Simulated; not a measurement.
MgAu:

```xyz
2
Lattice="3.2590 0.0000 0.0000 0.0000 3.2590 0.0000 0.0000 0.0000 3.2590" Properties=species:S:1:pos:R:3 pbc="T T T"
Au    0.0000    0.0000    0.0000
Mg    1.6295    1.6295    1.6295
```

Base run:

| Quantity | Value |
| --- | --- |
| Program | unnamed code |
| Functional | PBEsol |
| Potentials or basis | all-electron LAPW, non-relativistic |
| Cutoff | 207 eV |
| Density cutoff | 827 eV |
| Basis error allowed | 0.001 eV/atom |
| k mesh | 8 × 8 × 8 |
| Occupations | fermi-dirac, width 0.05 eV |
| Spin | no spin polarisation |

Its results: pressure 12.0 GPa.

Question: The run is repeated on the same cell with these changes: potentials or basis from all-electron LAPW, non-relativistic to all-electron PAW datasets made for the crystal. What comes out?

Answer: Pressure 0.2 GPa.

Caveats: relativity is left out, which matters for the heavier elements (some runs).

Not every run made on this cell is shown here.

Time and hardware: of two timed runs behind this (PBEsol band structure; inputs of 2 atoms), the shorter took 8.9 s of wall time and the longer 9.1 s, on one thread of AMD EPYC 7R43 (Zen 3). The hosts were shared, so the times are rough. The program was a development build.
